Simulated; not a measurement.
Input and command of a calculation (plane waves; scalar-relativistic PAW potentials unless the input names others):

```yaml
crystal:
  lattice:
    - [2.8276681575, 1.6325549719, 2.317731608]
    - [-2.8276681575, 1.6325549719, 2.317731608]
    - [0.0, -3.2651099438, 2.317731608]
  atoms:
    - { symbol: Ba, position: [0.0, 0.0, 0.0] }
    - { symbol: Ti, position: [0.514, 0.514, 0.514] }
    - { symbol: O, position: [0.4916, 0.4916, 0.9815] }
    - { symbol: O, position: [0.4916, 0.9815, 0.4916] }
    - { symbol: O, position: [0.9815, 0.4916, 0.4916] }
basis:
  ecutwfc: 420
kpoints:
  mp_grid: { grid: [6, 6, 6] }
hamiltonian:
  xc: pbe
  pseudopotentials: { kind: nc }
scf:
  occupations: { method: gaussian, width: 0.02 }
  max_iter: 100
output:
  forces: true
  eigenvalues: true
  stress: true
magnetization:
  spin_polarized: true
  spin_orbit: true
```

```bash
dft run input.yaml --threads 1 --pin off --max-ram 2560MiB --backend cpu --events-out ev --progress --plain --runs-dir out
```

Question: What will the program do with this input?

Answer: The program refuses it, because of spin-orbit coupling on scalar files and without noncollinear: true (magnetization: not typed → {"spin_polarized": true, "spin_orbit": true}; hamiltonian.pseudopotentials: not typed → {"kind": "nc"}). Without those keys it is accepted.

Abridged log:
```
Error: 2 input errors — fix all and re-run
  1. inconsistent input (magnetization.spin_orbit, magnetization.noncollinear): true requires noncollinear: true — spin–orbit coupling acts on 2-spinor wavefunctions; set both flags
  2. inconsistent input (magnetization.spin_orbit, hamiltonian.pseudopotentials.kind): true requires a fully-relativistic hamiltonian.pseudopotentials.kind (nc_fr or paw_fr), or kind: all_electron without datasets and paw, which then solves Dirac's equation on LAPW. paw_fr resolves this project's PAW files (source: dft) by j as it reads them
```